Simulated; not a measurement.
**Strain response of MoP$_{4}$**

Theory: DFT PBE, scalar-relativistic, plane waves, PAW. Run with 420 eV cutoff, 8×8×8 k-mesh, Gaussian smearing of 0.10 eV, no spin polarisation.

The relaxed crystal:

```
CELL_PARAMETERS angstrom
2.67090 -5.60655 -0.00187
2.67090 5.60655 -0.00187
-2.06648 0.00000 5.48362
ATOMIC_POSITIONS crystal
Mo 0.94107 0.05893 0.25000
Mo 0.05893 0.94107 0.75000
P 0.18422 0.37307 0.68273
P 0.62693 0.81578 0.81727
P 0.81578 0.62693 0.31727
P 0.37307 0.18422 0.18273
P 0.05535 0.49925 0.18941
P 0.50075 0.94465 0.31059
P 0.94465 0.50075 0.81059
P 0.49925 0.05535 0.68941
```

Deformation: all cell vectors scaled alike, the atoms relaxed, all within the symmetry that the strain leaves. Energies are extrapolated to zero smearing.

```csv
strain (%),ΔE (meV/atom),a (Å),b (Å),c (Å)
-2.0,26.9,6.086,6.086,5.743
-1.0,6.5,6.148,6.148,5.801
+0.0,0.0,6.210,6.210,5.860
+1.0,6.1,6.272,6.272,5.919
+2.0,23.4,6.334,6.334,5.977
```

(1) What stiffness (1/V) d²E/dε² at zero strain does a cubic fit over all points give?

Results:

(1) A cubic fit gives (1/V) d²E/dε² = 1226 GPa at zero strain (nine times the bulk modulus at fixed shape).

Cost: 5 runs of about 35 core-minutes in all, on Intel Xeon Processor @ 2.50GHz (Skylake/Cascade Lake) (shared hosts).